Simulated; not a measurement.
**Two inputs for HgF2 with an F vacancy**

Cell: a supercell of HgF2 (fluorite type, Fm-3m) built from a computed structure from the Materials Project (it need not be an observed phase), with all atoms left at the host's positions.

Space group F-43m (No. 216); a = 11.1127 Å.

```csv
site,Wyckoff,site symmetry,x,y,z
Hg1,16e,.3m,0.3750,0.1250,0.3750
Hg4,16e,.3m,0.8750,0.8750,0.6250
F9,24f,2.mm,0.0000,0.7500,0.0000
F15,4c,-43m,0.2500,0.2500,0.2500
F16,4a,-43m,0.5000,0.0000,0.5000
F17,24g,2.mm,0.7500,0.0000,0.7500
F23,4b,-43m,0.0000,0.5000,0.0000
```

One atom of each set is listed; the run and its k-mesh use a cell of 23 atoms with edges of 7.86, 7.86, 7.86 Å.

Reference run. The numbers come from a DFT calculation (PBE, plane waves and PAW, scalar-relativistic, 420 eV cutoff, Γ-centred 3×3×3 k-points, Fermi–Dirac smearing 0.01 eV, cell charge +1).

Q: The input is changed as follows: `scf.occupations`: {method: fermi_dirac, width: 0.01} → {method: gaussian, width: 1.0}; `scf.max_iter`: not typed → 80. What happens to V_zz (10²¹ V/m²) and η?

A: 

```
site  V_zz reference  η reference  V_zz changed  η changed
 Hg1           -0.58         0.00         -0.14       0.00
 Hg4           11.20         0.00         10.39       0.00
  F9            1.35         0.06          0.98       0.22
 F17           -2.14         0.94          1.83       0.93
```

The largest change of V_zz along a kept axis is on Hg4, from 11.20 to 10.39. In per cent, |V_zz| changes by -76 to -7 on Hg, -27 on F (all sites that start above 0.5, bar those whose gradient vanishes or changes sign or whose main axis turns by over 40°). Where |V_zz| stays above 0.1 and the axes keep their order, η moves most on F9, from 0.06 to 0.22. On F17 the largest principal value lies along another axis in the second run, so the two V_zz can't be compared directly. Sites without a gradient aren't listed. SCF iterations: 10 and 8. The changed input holds a smearing of electronvolts, so its numbers aren't properties of the crystal.

On the reference run: The defect repeats with the cell of 23 atoms, so it feels its images: sites between two images don't show the values beside a lone defect, and zeros or small values of η there can come from the images' arrangement. A uniform background compensates the cell's charge. Spin–orbit coupling is left out, which by the program's warning shifts gradients at and beside heavy atoms such as Hg by some per cent, and by up to a factor of two. With a gap of 0.5 eV on this mesh, small gradients can still move by 0.1 × 10²¹ V/m² or more as the k-mesh gets denser. The neighbours have not yet relaxed around the defect (largest force 0.72 eV/Å), so a real crystal will differ.

Run times: of two timed runs behind this (inputs of 23 atoms), the shorter needed 22 s of wall time and the longer 23 s, on one thread of Intel Xeon Platinum 8488C (Sapphire Rapids). Launch command: `dft run input.yaml --threads 1 --pin off --max-ram 3072MiB --backend cpu --events-out ev --progress --plain --runs-dir out`. The machines were shared with other jobs. The program was a development build.
